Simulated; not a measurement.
## TiAu: the effect of functional

The system is TiAu.

```
Au Ti
1.0
     3.25400    0.00000    0.00000
     0.00000    3.25400    0.00000
     0.00000    0.00000    3.25400
Au Ti
1 1
Direct
  0.00000 0.00000 0.00000
  0.50000 0.50000 0.50000
```

Measurements of this composition are mostly on another form, of space group No. 51.

Alike in all runs:

* Program: an electronic-structure code
* Task: projected density of states
* Potentials or basis: built-in PAW
* k mesh: 5 × 5 × 5
* Occupations: fermi-dirac, width 0.05 eV
* Spin: no spin polarisation

```tsv
functional	cutoff	pressure (GPa)
LDA	420 eV (not typed: the program's choice for these potentials)	?
PBEsol	420 eV (not typed: the program's choice for these potentials)	-5.1
r2SCAN	500 eV (not typed: the program's choice for these potentials)	-2.0
HSE06	420 eV (not typed: the program's choice for these potentials)	-2.6
PBE0	420 eV (not typed: the program's choice for these potentials)	-2.9
r2SCAN0	500 eV (not typed: the program's choice for these potentials)	-4.6
```

Q: What does the run with functional LDA give?

A: Pressure -9.3 GPa.

Caveats: all runs use coarse meshes; the PAW data sets come from PBE, with cores solved anew for the run's functional, which leaves a small shift of forces and pressure; the density of states is complete only up to the lowest level of the last band computed; the thresholds are loose for stress (some runs).

Timing: 6 timed runs behind this (inputs of 2 atoms) needed 1.2 to 23 s of wall time each (median 9.5 s), on 2 threads of Arm Neoverse V1. Launch command: `dft run input.yaml --threads 2 --pin off --max-ram 5632MiB --backend cpu --events-out ev --progress --plain --runs-dir out`. The hosts were shared with other jobs. The program was a development build.
